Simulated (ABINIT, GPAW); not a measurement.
This is a calculation of CuF2 for GPAW 26.7.0 (ASE script). The cell comes from a database or a generator and needn't be the stable form of this composition.

run.py

```python
from ase import Atoms
from ase.dft.bandgap import bandgap
from ase.io import write
from ase.units import Bohr, GPa
from gpaw import GPAW, PW, setup_paths
from gpaw.elf import elf_from_dft_calculation

setup_paths.insert(0, '.')

atoms = Atoms(['Cu', 'F', 'F'],
              cell=[[3.747011, 0.0, 0.0],
                    [0.0, 3.747011, 0.0],
                    [0.0, 0.0, 3.607305]],
              scaled_positions=[[0.0, 0.0, 0.0],
                                [0.0, 0.5, 0.0],
                                [0.5, 0.0, 0.0]],
              pbc=True)

calc = GPAW(mode=PW(800),
            xc='PBEsol',
            kpts={'size': (7, 7, 7), 'gamma': True},
            occupations={'name': 'fermi-dirac', 'width': 0.05},
            nbands=25,
            convergence={'density': 1e-05, 'energy': 1e-05},
            maxiter=150,
            txt='gpaw.txt')
atoms.calc = calc
energy = atoms.get_potential_energy()
forces = atoms.get_forces()
stress = atoms.get_stress()
calc.write('gs.gpw')
write('result.traj', atoms)
print(f'Energy: {energy:.6f} eV')
print('Forces (eV/A):')
print(forces.round(4))
print('Stress (GPa):', (stress / GPa).round(3))
print('Fermi level:', round(calc.get_fermi_level(), 4), 'eV')
print(f'Gap: {bandgap(calc)[0]:.4f} eV, direct: {bandgap(calc, direct=True)[0]:.4f} eV')

# fields on the real-space grid
write('density.cube', atoms, data=calc.get_pseudo_density() * Bohr**3)
write('potential.cube', atoms, data=calc.get_electrostatic_potential())
write('elf.cube', atoms, data=elf_from_dft_calculation(calc).data)
```

Potentials or basis: PAW data sets generated in the run's folder for this functional, pw.

Run with:

```console
$ gpaw-setup -f PBEsol Cu F
$ OMP_NUM_THREADS=1 python run.py
```

Q: Set up the same calculation for ABINIT 10.8.3 (patched build). Potentials or basis there: PseudoDojo NC SR PBEsol v0.4.1 standard, cutoff 1252 eV.

A: As run (cutoffs and basis follow the program's own potentials, and thresholds, step limits or extra output files can differ):

File run.abi:

```
# Pseudopotentials
pp_dirpath "./"
pseudos "Cu.upf, F.upf"

# Structure
acell 3.747011 3.747011 3.607305 Angstrom
rprim
     1.0000000000     0.0000000000     0.0000000000
     0.0000000000     1.0000000000     0.0000000000
     0.0000000000     0.0000000000     1.0000000000
ntypat 2
znucl 29 9
natom 3
typat 1 2 2
xred
     0.0000000000     0.0000000000     0.0000000000
     0.0000000000     0.5000000000     0.0000000000
     0.5000000000     0.0000000000     0.0000000000

# Plane-wave basis
ecut 46.0

# k points
kptopt 1
ngkpt 7 7 7
nshiftk 1
shiftk 0.0 0.0 0.0

# Exchange and correlation
ixc -116133

# Bands and occupations
nband 21
occopt 3
tsmear 0.05 eV

# SCF cycle
nstep 100
tolvrs 1.0e-10

# Output
iomode 3
prtwf 0
prtden 0
prteig 0
prtebands 0
```

Potentials or basis: PseudoDojo NC SR PBEsol v0.4.1 standard.

Launch:

```console
$ abinit run.abi > log 2>&1
```

Both were run:

|  | GPAW | ABINIT |
| --- | --- | --- |
| Pressure | -2.8 GPa | -3.2 GPa |

The potentials hold 25 and 33 valence electrons a cell.

Pressure is positive in compression.

Wall times with 3 atoms in the input: PBEsol single point in GPAW, 39 s, on one thread of Arm Neoverse V2. The hosts were shared, so the times are rough.
